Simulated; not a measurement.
What moves the pressure of YZn?

```
CELL_PARAMETERS angstrom
0.00000 2.96299 2.96299
2.96299 0.00000 2.96299
2.96299 2.96299 0.00000
ATOMIC_POSITIONS crystal
Y 0.00000 0.00000 0.00000
Zn 0.50000 0.50000 0.50000
```

Atom numbers follow the list: Y1, Zn2.

The cell is the one relaxed in the Materials Project (mp-179), not relaxed further here; entries there can be hypothetical.

Spin polarisation is left out, and whether a magnetic state lies lower isn't shown here.

These are results of DFT, r2SCAN, all-electron LAPW, scalar-relativistic, not measurements.

Sampling and basis: a Γ-centred 11×11×11 k mesh, Fermi–Dirac smearing of 0.05 eV, basis error target 0.5 meV/atom, no spin polarisation.

In this reference run the pressure is -0.8 GPa (positive in compression). Each change below is made alone, on the same k mesh, with fractional coordinates held unless an atom is moved; x, y and z are the Cartesian axes.

Problem. Order the changes by the shift of the pressure, most negative first.
A. functional pbesol
B. x and y strained by -1 %, z held
C. functional pbe
D. volume scaled by 0.97
E. functional lda
F. equal xy, yz and zx engineering shear strains of -3 %

Solution. E (-3.7 GPa), A (-1.8 GPa), F (0.0 GPa), C (+0.6 GPa), B (+1.1 GPa), D (+1.7 GPa).

Run times: 7 timed runs behind this (inputs of 2 atoms) took 12 to 32 s of wall time each (median 17 s), on one thread (processor not recorded). Launch command of the longest: `dft run input.yaml --threads 1 --pin off --max-ram 2048MiB --backend cpu --events-out ev --progress --plain --runs-dir out`. The program was a development build.
